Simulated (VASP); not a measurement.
# Al2O3 (R3m) in VASP: further runs, part 2 of 2

VASP 6.6.1. The steps go on from the part before.

### 3 Equation of state, LDA, 8.51 Å³/atom (a relaxed cell with its volume scaled by 0.96)

Input file INCAR:

```
SYSTEM = Al2O3
  ALGO = Normal
  EDIFF = 1E-6
  ENCUT = 520
  GGA = CA
  ISIF = 2
  ISMEAR = 0
  KPAR = 2
  LASPH = .TRUE.
  LCHARG = .FALSE.
  LREAL = .FALSE.
  LWAVE = .FALSE.
  NELM = 80
  PREC = Accurate
  SIGMA = 0.02
```

Input file KPOINTS:

```
k-points
0
G
  8 8 8
  0 0 0
```

Input file POSCAR:

```
Al2O3                                   
1.0
    1.4758483634      0.8520814499      5.6388934553
   -1.4758483634      0.8520814499      5.6388934553
    0.0000000000     -1.7041628998      5.6388934553
  Al              O             
     2     3
Direct
     0.3066581296972472    0.3066581296972472    0.3066581296972472
     0.8070501348456905    0.8070501348456905    0.8070501348456905
     0.1935455934263585    0.1935455934263585    0.1935455934263585
     0.4179096082449854    0.4179096082449854    0.4179096082449854
     0.9718355137857217    0.9718355137857217    0.9718355137857217
```

Potentials or basis: VASP PAW LDA potentials, release 64 (Al, O).

On the command line:

```bash
cat potpaw_LDA.64/Al/POTCAR potpaw_LDA.64/O/POTCAR > POTCAR
mpirun -np 2 vasp_std > vasp.out
```

OUTCAR:

```text
SYSTEM = Al2O3
   EDIFF = 1E-6
   ENCUT = 520
   GGA = CA
   ISIF = 2
   ISMEAR = 0
   LASPH = .TRUE.
   LREAL = .FALSE.
   NELM = 80
   PREC = Accurate

 ion  position               nearest neighbor table
   1  0.307  0.307  0.307-   5 1.70   5 1.70   5 1.70   4 1.88   3 1.91   2 3.29   2 3.29   2 3.29
                             2 3.30   2 3.30   2 3.30
   2  0.807  0.807  0.807-   3 1.93   3 1.93   3 1.93   4 1.95   4 1.95   4 1.95   1 3.29   1 3.29
                             1 3.29   1 3.30   1 3.30   1 3.30
   3  0.194  0.194  0.194-   1 1.91   2 1.93   2 1.93   2 1.93
   4  0.418  0.418  0.418-   1 1.88   2 1.95   2 1.95   2 1.95
   5  0.972  0.972  0.972-   1 1.70   1 1.70   1 1.70

  LATTYP: Found a trigonal (rhomboedric) cell.
 ALAT       =     5.8907801342
 COS(alpha) =     0.8744641277

  Lattice vectors:

 A1 = (   1.4758483634,   0.8520814499,   5.6388934553)
 A2 = (  -1.4758483634,   0.8520814499,   5.6388934553)
 A3 = (   0.0000000000,  -1.7041628998,   5.6388934553)

Analysis of symmetry for initial positions (statically):
[... 185 lines left out ...]
 fundamental gap:      4.6999028327
 Fermi energy:         6.8293544403

 k-point     1 :       0.0000    0.0000    0.0000
  band No.  band energies     occupation
      1     -13.3325      2.00000
      2     -11.3986      2.00000
      3     -10.2107      2.00000
      4       1.4047      2.00000
      5       1.9871      2.00000
      6       2.6662      2.00000
[... 433 lines left out ...]
      3      -9.8578      2.00000
      4       0.2167      2.00000
      5       1.3395      2.00000
      6       2.2391      2.00000
[... 8 lines left out ...]
     15      16.4590      0.00000
     16      18.2552      0.00000

 [... further k-points ...]

------------------------ aborting loop because EDIFF is reached ----------------------------------------

  FORCE on cell =-STRESS in cart. coord.  units (eV):
  Direction    XX          YY          ZZ          XY          YZ          ZX
  --------------------------------------------------------------------------------------
  -------------------------------------------------------------------------------------
  Total        3.1034296      3.1034296      2.6246686      0.0000000      0.0000000      0.0000000
  in kB      116.8650065    116.8650065     98.8364346      0.0000000      0.0000000      0.0000000
  external PRESSURE =     110.8554825 kB  Pullay stress =       0.0000000 kB

 VOLUME and BASIS-vectors are now :
 -----------------------------------------------------------------------------
  energy-cutoff  :      520.00
  volume of cell :       42.55
      direct lattice vectors                 reciprocal lattice vectors
     1.475848363  0.852081450  5.638893455     0.338788193  0.195599454  0.059113253
    -1.475848363  0.852081450  5.638893455    -0.338788193  0.195599454  0.059113253
     0.000000000 -1.704162900  5.638893455     0.000000000 -0.391198909  0.059113253

 POSITION                                       TOTAL-FORCE (eV/Angst)
 -----------------------------------------------------------------------------------
      0.00000      0.00000      5.18764         0.000000     -0.000000     -0.016447
      0.00000      0.00000     13.65261         0.000000     -0.000000     -0.017555
      0.00000      0.00000      3.27415         0.000000      0.000000      0.108447
      0.00000      0.00000      7.06964         0.000000      0.000000     -0.068173
      0.00000      0.00000     16.44023         0.000000     -0.000000     -0.006272
 -----------------------------------------------------------------------------------
    total drift:                               -0.000000      0.000000      0.000468

  FREE ENERGIE OF THE ION-ELECTRON SYSTEM (eV)
  ---------------------------------------------------
  free  energy   TOTEN  =       -40.9003855875 eV

  energy  without entropy=      -40.9003855875  energy(sigma->0) =      -40.90038559
```

Wall time 65 s (2 MPI ranks of Intel Xeon Platinum 8175M at 2.50GHz (Skylake/Cascade Lake), shared host); peak memory 0.25 GiB.

What came out:

```yaml
Free_energy: -40.9004 eV
Pressure: 11.1 GPa
Largest_force: 0.108 eV/Å
Band_gap_on_the_k_mesh: 4.70 eV, direct
```

### 4 Equation of state, LDA, 8.69 Å³/atom (a relaxed cell with its volume scaled by 0.98)

INCAR is that of step 3.

KPOINTS is that of step 3.

Edit POSCAR of step 3 so:

```diff
@@ -2,5 +2,5 @@
 1.0
-    1.4758483634      0.8520814499      5.6388934553
-   -1.4758483634      0.8520814499      5.6388934553
-    0.0000000000     -1.7041628998      5.6388934553
+    1.4860269497      0.8579580594      5.6777836046
+   -1.4860269497      0.8579580594      5.6777836046
+    0.0000000000     -1.7159161188      5.6777836046
   Al              O
```

On the command line:

```bash
cat potpaw_LDA.64/Al/POTCAR potpaw_LDA.64/O/POTCAR > POTCAR
mpirun -np 2 vasp_std > vasp.out
```

Run time: 65 s. Hardware: 2 MPI ranks of Intel Xeon Platinum 8175M at 2.50GHz (Skylake/Cascade Lake), shared host; peak memory 0.24 GiB.

The run converged. Its results:

* Free energy: -40.9475 eV
* Pressure: 5.5 GPa
* Largest force: 0.055 eV/Å
* Band gap on the k mesh: 4.51 eV, direct

### 5 Equation of state, LDA, 8.86 Å³/atom

INCAR is that of step 4.

KPOINTS is that of step 4.

Edit POSCAR of step 4 so:

```diff
@@ -2,5 +2,5 @@
 1.0
-    1.4860269497      0.8579580594      5.6777836046
-   -1.4860269497      0.8579580594      5.6777836046
-    0.0000000000     -1.7159161188      5.6777836046
+    1.4960679769      0.8637552491      5.7161481711
+   -1.4960679769      0.8637552491      5.7161481711
+    0.0000000000     -1.7275104984      5.7161481711
   Al              O
```

On the command line:

```bash
cat potpaw_LDA.64/Al/POTCAR potpaw_LDA.64/O/POTCAR > POTCAR
mpirun -np 2 vasp_std > vasp.out
```

Run time: 63 s. Hardware: 2 MPI ranks of Intel Xeon Platinum 8175M at 2.50GHz (Skylake/Cascade Lake), shared host; peak memory 0.24 GiB.

Results (log left out):

```yaml
Free_energy: -40.9649 eV
Pressure: 0.4 GPa
Largest_force: 0.005 eV/Å
Band_gap_on_the_k_mesh: 4.33 eV, direct
```

### 6 Equation of state, LDA, 9.04 Å³/atom (a relaxed cell with its volume scaled by 1.02)

INCAR is that of step 5.

KPOINTS is that of step 5.

Edit POSCAR of step 5 so:

```diff
@@ -2,5 +2,5 @@
 1.0
-    1.4960679769      0.8637552491      5.7161481711
-   -1.4960679769      0.8637552491      5.7161481711
-    0.0000000000     -1.7275104984      5.7161481711
+    1.5059760006      0.8694756493      5.7540045602
+   -1.5059760006      0.8694756493      5.7540045602
+    0.0000000000     -1.7389512987      5.7540045602
   Al              O
```

Potentials or basis: VASP PAW LDA potentials, release 64 (Al, O).

On the command line:

```bash
cat potpaw_LDA.64/Al/POTCAR potpaw_LDA.64/O/POTCAR > POTCAR
mpirun -np 2 vasp_std > vasp.out
```

Run time: 65 s. Hardware: 2 MPI ranks of Intel Xeon Platinum 8175M at 2.50GHz (Skylake/Cascade Lake), shared host; peak memory 0.24 GiB.

Results (log left out):

```yaml
Free_energy: -40.9556 eV
Pressure: -4.2 GPa
Largest_force: 0.042 eV/Å
Band_gap_on_the_k_mesh: 4.16 eV, direct
```

### 7 Equation of state, LDA, 9.22 Å³/atom (a relaxed cell with its volume scaled by 1.04)

INCAR is that of step 6.

KPOINTS is that of step 6.

Edit POSCAR of step 6 so:

```diff
@@ -2,5 +2,5 @@
 1.0
-    1.5059760006      0.8694756493      5.7540045602
-   -1.5059760006      0.8694756493      5.7540045602
-    0.0000000000     -1.7389512987      5.7540045602
+    1.5157553395      0.8751217533      5.7913692732
+   -1.5157553395      0.8751217533      5.7913692732
+    0.0000000000     -1.7502435066      5.7913692732
   Al              O
```

On the command line:

```bash
cat potpaw_LDA.64/Al/POTCAR potpaw_LDA.64/O/POTCAR > POTCAR
mpirun -np 2 vasp_std > vasp.out
```

Wall time 65 s (2 MPI ranks of Intel Xeon Platinum 8175M at 2.50GHz (Skylake/Cascade Lake), shared host); peak memory 0.25 GiB.

It converged, with:

| Quantity | Value |
| --- | --- |
| Free energy | -40.9219 eV |
| Pressure | -8.4 GPa |
| Largest force | 0.085 eV/Å |
| Band gap on the k mesh | 3.99 eV, direct |

### 8 Equation of state, LDA

This run uses another cell than the first one, of 8.86 Å³/atom, 0.985 times its volume.

Potentials or basis: VASP PAW LDA potentials, release 64 (Al, O).

No new run: the results of the series are fitted here.

What came out:

- Equilibrium volume: 8.89 Å³/atom
- Bulk modulus at fixed shape and positions: 240 GPa
- Pressure derivative of the bulk modulus: 4.0 (rough: it moves with the points fitted)

Energy against volume, from the lowest point:
```tsv
volume (Å³/atom)	energy (meV/atom)
8.509	12.91
8.687	3.49
8.864	0.00
9.041	1.87
9.218	8.61
```

Caveat: the cell was scaled at fixed shape and fractional positions, which overstates the stiffness of a crystal with free parameters, most of all of layers and chains.

### 9 For comparison

An earlier run on the cell as given: functional PBE; potentials or basis VASP PAW PBE potentials, release 64 (Al, O); cutoff 520 eV; k mesh 10 × 10 × 10; occupations fermi-dirac, width 0.05 eV; no spin polarisation.

* Pressure: 7.7 GPa
* Largest force: 0.077 eV/Å
* Band gap on the k mesh: 4.30 eV, direct
